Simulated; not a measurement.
Input deck for the program, then the block of the output on the nuclei.

The cell is a Materials Project structure (computed, not necessarily an observed phase), taken as it stands.

```yaml
crystal:
  lattice:
    - [2.723302, -8.449665, 0.0]
    - [2.723302, 8.449665, 0.0]
    - [0.0, 0.0, 5.464018]
  atoms:
    - { symbol: Bi, position: [0.173382, 0.826618, 0.524655] }
    - { symbol: Bi, position: [0.826618, 0.173382, 0.475345] }
    - { symbol: Bi, position: [0.326618, 0.673382, 0.024655] }
    - { symbol: Bi, position: [0.673382, 0.326618, 0.975345] }
    - { symbol: Mo, position: [0.0, 0.0, 0.0] }
    - { symbol: Mo, position: [0.5, 0.5, 0.5] }
    - { symbol: O, position: [0.890281, 0.109719, 0.080876] }
    - { symbol: O, position: [0.609719, 0.390281, 0.580876] }
    - { symbol: O, position: [0.998864, 0.501136, 0.25] }
    - { symbol: O, position: [0.770243, 0.729757, 0.25] }
    - { symbol: O, position: [0.001136, 0.498864, 0.75] }
    - { symbol: O, position: [0.729757, 0.770243, 0.75] }
    - { symbol: O, position: [0.390281, 0.609719, 0.419124] }
    - { symbol: O, position: [0.229757, 0.270243, 0.75] }
    - { symbol: O, position: [0.270243, 0.229757, 0.25] }
    - { symbol: O, position: [0.109719, 0.890281, 0.919124] }
    - { symbol: O, position: [0.501136, 0.998864, 0.75] }
    - { symbol: O, position: [0.498864, 0.001136, 0.25] }
kpoints:
  mp_grid: { grid: [5, 5, 5] }
scf:
  occupations: { method: fermi_dirac, width: 0.02 }
hamiltonian:
  xc: r2scan
  pseudopotentials: { kind: paw }
output:
  forces: true
  stress: true
  populations: true
  efg:
    quadrupole_moments_barn: { Bi: -0.516, Mo: -0.022, O: -0.02558 }
    contact_densities: true
```

```sh
dft run input.yaml --threads 1 --pin off --max-ram 2560MiB --backend cpu --events-out ev --progress --plain --runs-dir out
```

Of the output, the block on the nuclei alone is shown; the set-up, the SCF iterations, energies, forces and stress are cut. One atom of each set with nearly equal values is shown.

```
--- PAW observables at the nuclei: V_zz in 10²¹ V/m², potentials from the cell's mean, atoms counted from 1 ---
  atom   1  Bi V_zz =   -27.614876   η = 0.2959   by run symmetry: allowed   C_q = +344.5460 MHz
            electrostatic potential = -17829.814012 V   contact ρ = 17899218.168982 e/Å³
  atom   5  Mo V_zz =   -13.512965   η = 0.1801   by run symmetry: allowed   C_q = +7.1883 MHz
            electrostatic potential = -6348.549739 V   contact ρ = 594869.072508 e/Å³
  atom   7  O  V_zz =    -2.446506   η = 0.2791   by run symmetry: allowed   C_q = +1.5132 MHz
            electrostatic potential = -627.088227 V   contact ρ = 2154.388059 e/Å³
  atom   9  O  V_zz =    -2.701531   η = 0.3895   by run symmetry: allowed   C_q = +1.6710 MHz
            electrostatic potential = -626.841984 V   contact ρ = 2154.034504 e/Å³
  atom  10  O  V_zz =    +3.690362   η = 0.9633   by run symmetry: allowed   C_q = -2.2826 MHz
            electrostatic potential = -626.657948 V   contact ρ = 2153.145924 e/Å³
```

The run took 2.3 min of wall time (2.3 min of CPU time) and 1.7 GiB at its peak, on 1 thread of Arm Neoverse V1 (aarch64; 8 cores open to the job, memory cap 2.5 GiB, no GPU), a shared host with a load of 0.4 a core.

At this cell the r2SCAN pressure is -7 GPa, so with r2SCAN the cell would shrink if it were relaxed. The entry's cell may itself be off. The largest force is 0.8 eV/Å, so the atoms aren't at the calculated equilibrium and relaxing them would move these values. Spin–orbit coupling is left out, which by the program's warning shifts gradients at and beside heavy atoms such as Bi by some per cent, and by up to a factor of two. With a gap of 0.4 eV on this mesh, the gradients can still move by some per cent as the k-mesh gets denser.
